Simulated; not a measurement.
# BaAlGeH: equation of state

The task here is to estimate one member of a computed series from the others.

Computed with an electronic-structure code (DFT PBEsol, scalar-relativistic, unless a step's input says otherwise).

### Starting point

It takes space group P3m1 (No. 156, trigonal). Conventional cell: a = 4.345 Å, b = 4.345 Å, c = 5.216 Å, α = 90.00°, β = 90.00°, γ = 120.00°. Around Ba (site symmetry 3m) lie 3 H at 2.60 Å. Al (site symmetry 3m) is surrounded by 1 H at 1.73 Å. Ge (site symmetry 3m) has 3 Al at 2.55 Å in its first shell of neighbours. Around H (site symmetry 3m) lie 1 Al at 1.73 Å.

Coordinates:

```cif
data_structure
_symmetry_space_group_name_H-M 'P3m1'
_symmetry_Int_Tables_number 156
_cell_length_a 4.3448
_cell_length_b 4.3448
_cell_length_c 5.2161
_cell_angle_alpha 90.000
_cell_angle_beta 90.000
_cell_angle_gamma 120.000
_cell_volume 85.27
loop_
_atom_site_label
_atom_site_type_symbol
_atom_site_symmetry_multiplicity
_atom_site_Wyckoff_symbol
_atom_site_fract_x
_atom_site_fract_y
_atom_site_fract_z
_atom_site_occupancy
Ba1 Ba 1 a 0.00000 0.00000 0.00000 1
Al1 Al 1 c 0.66667 0.33333 0.53950 1
Ge1 Ge 1 b 0.33333 0.66667 0.45510 1
H1 H 1 c 0.66667 0.33333 0.87030 1
```

The file gives the conventional cell by its symmetry; the runs use the cell typed in the input.

Structure: COD 4302558, as refined from experiment and not relaxed.

Atoms are numbered in the order of the input: Ba1, Al2, Ge3, H4.

Set-up of the first run:

input.yaml

```yaml
crystal:
  lattice:
    - [4.2561441385, 0.0, 0.0]
    - [-2.1280720693, 3.6859289462, 0.0]
    - [0.0, 0.0, 5.1095799182]
  atoms:
    - { symbol: Ba, position: [0.0, 0.0, 0.0] }
    - { symbol: Al, position: [0.6666666667, 0.3333333333, 0.5395] }
    - { symbol: Ge, position: [0.3333333333, 0.6666666667, 0.4551] }
    - { symbol: H, position: [0.6666666667, 0.3333333333, 0.8703] }
kpoints:
  mp_grid: { grid: [8, 8, 6] }
  band_path:
    path:
      - [0.0, 0.0, 0.0]
      - [0.5, 0.0, 0.0]
      - [0.3333333333, 0.3333333333, 0.0]
      - [0.0, 0.0, 0.0]
      - [0.0, 0.0, 0.5]
      - [0.5, 0.0, 0.5]
      - [0.3333333333, 0.3333333333, 0.5]
      - [0.0, 0.0, 0.5]
      - [0.5, 0.0, 0.5]
    npoints: 5
scf:
  occupations: { method: fermi_dirac, width: 0.02 }
hamiltonian:
  xc: pbesol
  pseudopotentials: { kind: all_electron, lapw: { basis_error: 0.001 } }
output:
  forces: true
  stress: true
  eigenvalues: true
```

Command:

```
dft run input.yaml --threads 1 --pin off --max-ram 4096MiB --backend cpu --events-out ev --progress --plain --runs-dir out
```

Steps of the session up to this table: Volume × 0.94, LAPW; Volume × 0.94, PAW; Volume × 0.94, crystal datasets; Volume × 0.98, LAPW; Volume × 0.98, PAW; Volume × 0.98, crystal datasets; Volume × 1.01, LAPW; Volume × 1.01, PAW; Volume × 1.01, crystal datasets; Volume × 1.04, LAPW; Volume × 1.04, PAW; Volume × 1.04, crystal datasets.

One table of the session follows, with a row left open; its other results are not shown here.

It belongs to the step «The equation of state». 

| method | volume (Å³/atom) | gap on the k mesh (eV) | largest force (eV/Å) |
| --- | --- | --- | --- |
| LAPW | 20.040 | 0.82 | 0.319 |
| LAPW | 20.892 | 0.81 | 0.198 |
| LAPW | 21.319 | 0.80 | 0.144 |
| LAPW | 21.532 | 0.80 | 0.118 |
| LAPW | 22.171 | 0.80 | 0.058 |
| PAW | 20.040 | 0.82 | 0.324 |
| PAW | 20.892 | 0.81 | 0.203 |
| PAW | 21.319 | ? | ? |
| PAW | 21.532 | 0.80 | 0.122 |
| PAW | 22.171 | 0.80 | 0.058 |
| crystal datasets | 20.040 | 0.82 | 0.319 |
| crystal datasets | 20.892 | 0.81 | 0.199 |
| crystal datasets | 21.319 | 0.80 | 0.144 |
| crystal datasets | 21.532 | 0.80 | 0.118 |
| crystal datasets | 22.171 | 0.80 | 0.058 |

Q: Estimate the row for PAW, 21.319 from the others.

As computed: gap on the k mesh (eV): 0.80; largest force (eV/Å): 0.148.

To keep in mind: Warnings in the runs' records: gradients without spin orbit, crystal datasets made.

Cost: 15 timed runs behind this (inputs of 4 atoms) took 6 to 49 s of wall time each (median 16 s), on one thread of Intel Xeon 6975P-C (Granite Rapids). The hosts were shared, and the program was a development build.
